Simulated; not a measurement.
# Fe$_{3}$Si (Fm-3m): electronic heat capacity from the density of states

Method: DFT PBE, scalar-relativistic, plane waves, PAW.

Settings: cutoff 420 eV, Γ-centred mesh 14×14×14 on the computed 4-atom cell, Gaussian smearing of 0.10 eV; collinear spin from starting moments 2.78 1.45 1.45 0 μB.

Relaxed cell: Fm-3m, a = 5.602 Å, b = 5.602 Å, c = 5.602 Å, α = 90.00°, β = 90.00°, γ = 90.00°, 4 atoms in the primitive cell. Whether it is the stable form of this composition wasn't checked.

The density of states at the Fermi level is 2.567 states/eV in the cell of 4 atoms (1 formula unit; both spins, tetrahedra on a 21×21×21 mesh). The run ends with a moment of 5.00 μB a cell (largest on a site 2.53 μB), and the figure is for this state; a paramagnetic sample can have a quite different one. Another magnetic order, if the compound takes it, can change N(E_F) and the shape of the cell a good deal.

Q: What Sommerfeld coefficient does this give?

A: Per formula unit N(E_F) = 2.567 states/eV. γ = (π²/3) k_B² N(E_F) N_A = 2.357 mJ/(mol K²) per state/eV, so γ = 6.1 mJ/(mol K²), a mole of formula units. This is the bare band result: a measured γ of the same phase and magnetic order is as a rule larger by a factor 1 + λ from phonons and spin fluctuations. N(E_F) at one energy is sensitive to the mesh where the density of states has sharp peaks.

Only parallel moments were tried here.

Only this magnetic start was tried.

Cost: 1 run of about 1.5 core-minutes, on Arm Neoverse V2 (shared hosts).